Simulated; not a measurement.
# Relaxation of ZrSiS

The start is ZrSiS, a known structure type filled with other elements, at an estimated volume. Where does it settle when we relax cell and atoms, and what is it like there?

All numbers below are computed with an electronic-structure code (DFT, PBE, no spin polarisation, plane waves, PAW).

**What was measured.**

ZrSiS crystallises in the PbFCl type, with square nets of silicon separated by zirconium–sulfur layers; the nets supply the steep bands that make it a nodal-line semimetal. Single-crystal X-ray diffraction at 293 K gives a = 3.5450 ± 0.0005 Å, c = 8.0578 ± 0.0016 Å and a cell volume of 101.27 ± 0.03 Å³ [1]. Rietveld refinement on a pulverised crystal gives 3.5440 Å, 8.0550 Å and 101.17 Å³ [2], a volume smaller by about 0.1%. Thermal expansion and zero-point motion make the room-temperature cell edges larger than those of a static lattice, by roughly a few tenths of a percent.

Raman lines of a crystal in a diamond anvil cell stiffen under pressure by 1.44 (Eg, 134 cm⁻¹), 2.71 (A1g, 210 cm⁻¹), 2.04 (A1g, 303 cm⁻¹), 3.36 (Eg, 321 cm⁻¹) and 4.99 cm⁻¹/GPa (Eg, 347 cm⁻¹) [8]. The first slope covers pressures up to 15 GPa [8], beyond a structural transition near 3.7 GPa quoted from earlier work [10], so it is not a property of the tetragonal phase alone; the other slopes may be affected by coexisting phases too. The heat capacity is about 57 J/(mol K) near 200 K, where the source sees it level off close to the Dulong–Petit value [2]; the classical limit for three atoms is nearer 75 J/(mol K), so a further rise is expected.

Along Γ–X–Γ, photoemission at 20 K finds a Dirac-like crossing about 600 meV below the Fermi level, attributed to the silicon net and protected by non-symmorphic symmetry [9]. Where two other Dirac-like bands cross, halfway between Γ̄ and M̄, spin–orbit coupling opens a gap of about 15 meV, seen by photoemission at 10 K [7]; this is comparable to the energy resolution, so the gap is only weakly resolved. Core levels lie at about 28 (Zr 4p), 50 (Zr 4s), 99 (Si 2p), 149 (Si 2s), 162 (S 2p) and 181 eV (Zr 3d) [9].

With the field along c, Shubnikov–de Haas oscillations at 3 K give frequencies of 14.84 and 237.31 T for current along (110), and 15.67 and 244.26 T for current along (100) [2]. Orbit areas do not depend on current direction, so these differences indicate the experimental uncertainty. At 1.8 K and 0.5 GPa the main frequencies are 24 and 246 T [3]; the large orbit agrees well, the small one does not. De Haas–van Alphen data give a cyclotron mass of 0.025 m₀ for a low-frequency orbit, well below the 0.1–0.27 m₀ quoted there from Shubnikov–de Haas work [5].

Room-temperature resistivity is 15 µΩ cm along (100) and 19.4 µΩ cm along (110) [2]; tetragonal symmetry requires the two to be equal, so the difference is not intrinsic. The in-plane optical conductivity at room temperature has a sharp peak at 11650 cm⁻¹ [4], about 1.4 eV. Slightly above it, at 800 nm, angle-dependent reflectivity gives a complex refractive index with real part 1.8 ± 0.3 and imaginary part 2.21 ± 0.16, from angles that stopped short of Brewster's angle [6].

Sources

[1] "Dirac Cone Protected by Non-Symmorphic Symmetry and 3D Dirac Line Node in ZrSiS" (2015, arXiv:1509.00861)
[2] "Crystal growth of Dirac semimetal ZrSiS with high magnetoresistance and mobility" (2017, doi:10.1038/srep40603)
[3] "Experimental evidence of crystal symmetry protection for the topological nodal line semimetal state in ZrSiS" (2019, arXiv:1911.08046)
[4] "Chemical pressure effect on the optical conductivity of the nodal-line semimetals ZrSi$Y$ ($Y$=S, Se, Te) and ZrGe$Y$ ($Y$=S, Te)" (2019, arXiv:1901.10256)
[5] "Nearly massless Dirac fermions and strong Zeeman splitting in the nodal-line semimetal ZrSiS probed by de Haas--van Alphen quantum oscillations" (2016, arXiv:1604.01567)
[6] "Similar ultrafast dynamics of several dissimilar Dirac and Weyl semimetals" (2017, arXiv:1712.06754)
[7] "Dirac Line-nodes and Effect of Spin-orbit Coupling in Non-symmorphic Critical Semimetal MSiS (M=Hf, Zr)" (2017, arXiv:1701.06888)
[8] "Probing lattice dynamics and electron-phonon coupling in topological nodal-line semimetal ZrSiS" (2017, arXiv:1712.08568)
[9] "Observation of Topological Nodal Fermion Semimetal Phase in ZrSiS" (2016, arXiv:1604.00720)
[10] "Possible pressure-induced topological quantum phase transition in the nodal line semimetal ZrSiS" (2019, arXiv:1901.07043)

The values used for the comparison:

“Dirac Cone Protected by Non-Symmorphic Symmetry and 3D Dirac Line Node in ZrSiS”, 2015, arxiv:1509.00861 reports, for a bulk crystal of ZrSiS at 293 K: lattice constant c 8.0578 ± 0.0016 Å.

The results are compared with them further down.

## Step 1: The system as given

It takes space group P4/nmm (No. 129, tetragonal). The conventional cell has a = 3.512 Å, b = 3.512 Å, c = 7.838 Å, α = 90.00°, β = 90.00°, γ = 90.00°. Zr (site symmetry 4mm) has 5 S at 2.65 to 2.80 Å and 4 Si at 2.71 Å as nearest neighbours. Around S (site symmetry 4mm) lie 5 Zr at 2.65 to 2.80 Å. Si (site symmetry -4m2) is surrounded by 4 Si at 2.48 Å and 4 Zr at 2.71 Å.

Its coordinates follow in the input file.

It starts from an earlier solution of the starting cell (checkpoint.read).

## Step 2: Relaxing

Input file input.yaml:

```yaml
crystal:
  lattice:
    - [3.512016, 0.0, 0.0]
    - [0.0, 3.512016, 0.0]
    - [0.0, 0.0, 7.838069]
  atoms:
    - { symbol: Zr, position: [0.0, 0.5, 0.263] }
    - { symbol: Zr, position: [0.5, 0.0, 0.737] }
    - { symbol: S, position: [0.0, 0.5, 0.62] }
    - { symbol: S, position: [0.5, 0.0, 0.38] }
    - { symbol: Si, position: [0.0, 0.0, 0.0] }
    - { symbol: Si, position: [0.5, 0.5, 0.0] }
  symmetry: { tolerance: 0.0003 }
kpoints:
  mp_grid: { grid: [8, 8, 4], shift: [0, 0, 0] }
magnetization:
  spin_polarized: false
scf:
  occupations: { method: cold, width: 0.1422 }
  lower_state_search: "off"
hamiltonian:
  pseudopotentials: { kind: paw }
  xc: pbe
basis:
  ecutwfc: 420
  fft_grid_basis: typed
relax:
  max_steps: 80
  cell: { p_target: 0.0 }
output:
  forces: true
  stress: true
  eigenvalues: true
  bader: true
  populations: true
  elf: true
  write_potential: true
  volumetric_format: npy
  dos:
    e_range: [-12, 8]
    de: 0.05
    projected: { site_lists: { S: [S], Si: [Si], Zr: [Zr] } }
checkpoint:
  read: saved_state
```

Started as:

```sh
$ dft run input.yaml --threads 2 --pin off --max-ram 2560MiB --backend cpu --events-out ev --progress --plain --runs-dir out
```

Output, shortened:

```text
Warning: checkpoint.read: basis.xc_grid differs: saved 1, current 2 (points along each axis for each point of the dense box; where the key is left out runs that use forces, runs that use the stress, dielectric runs by a finite field, finite-displacement phonons, runs of [...]
Warning: RAYON_NUM_THREADS=2 ignored (pool sized by the plan → 2); use --threads N
[...]
Pseudopotentials: kind: paw
Pseudopotential: Zr, paw, valence charge 12, recommended cutoff 420 eV (normal), Zr.paw
Pseudopotential: S, paw, valence charge 6, recommended cutoff 420 eV (normal), S.paw
Pseudopotential: Si, paw, valence charge 4, recommended cutoff 420 eV (normal), Si.paw
Functional definition: PBE
[...]
Crystal: 6 atoms, lattice volume = 96.677 Å³
Basis set: ecut = 420 eV, 1903 PW (Γ), exchange–correlation on 48×48×108 points (8 copies of the dense FFT grid, shifted against one another)
Bands: 28, of which v1, the nominal top of the filled ones, is band 22 counted from 1 (21 counted from 0)
Symmetry: 16 space group operations
Space group: P4/nmm (ITA 129), of the structure as read, at distance tolerance 1.4e-3 Å
k-points: 45 of 256
[...]
SCF iter   1: F=—  HF=-11450.506342 eV  |F-HF|=—  |Δ(HF+E_count)|=         —  Δρ=1.64e-3  dr2=2.42e-3  ethr=6.88e-6  ⟨swp⟩=2.3  Hψ=8477  notcnv=0
[...]
relax step   1: F+E_penalty+E_count = -11450.50692607 eV  Δ(F+E_penalty+E_count) = +0.000e0 eV  max|allowed force component| = 1.572e0 eV/Å  Δτ_max = 0.0000 Å  P = +9.902 GPa  Ω = 96.677 Å³  (6 SCF iters, dr2 threshold 1.00e-7 eV, accepted)
[...]
relax step   2: F+E_penalty+E_count = -11450.71824756 eV  Δ(F+E_penalty+E_count) = -2.113e-1 eV  max|allowed force component| = 9.846e-1 eV/Å  Δτ_max = 0.1078 Å  P = -2.012 GPa  Ω = 104.179 Å³  energy of the carried Pulay correction = -1.215e-3 eV  (7 SCF iters, dr2 threshold 6.00e-7 eV, accepted)
[...]
relax step   3: F+E_penalty+E_count = -11450.79955492 eV  Δ(F+E_penalty+E_count) = -8.131e-2 eV  max|allowed force component| = 1.327e-1 eV/Å  Δτ_max = 0.0553 Å  P = -0.737 GPa  Ω = 103.274 Å³  energy of the carried Pulay correction = -1.073e-3 eV  (6 SCF iters, dr2 threshold 6.00e-7 eV, accepted)
[...]
SCF iter   3: F=—  HF=-11450.801939 eV  |F-HF|=—  |Δ(HF+E_count)|=   1.22e-4  S|Δr|=    0.00e0  Δρ=1.64e-4  dr2=3.44e-5  ethr=1.56e-6  ⟨swp⟩=2.0  Hψ=1489  notcnv=0
```

[end of part 1 of 2]

Time and hardware: the run behind this (6 atoms in its input) took 38 s of wall time on 2 threads of Arm Neoverse V2, with a peak memory of 0.45 GiB. The host was shared, and the program was a development build.
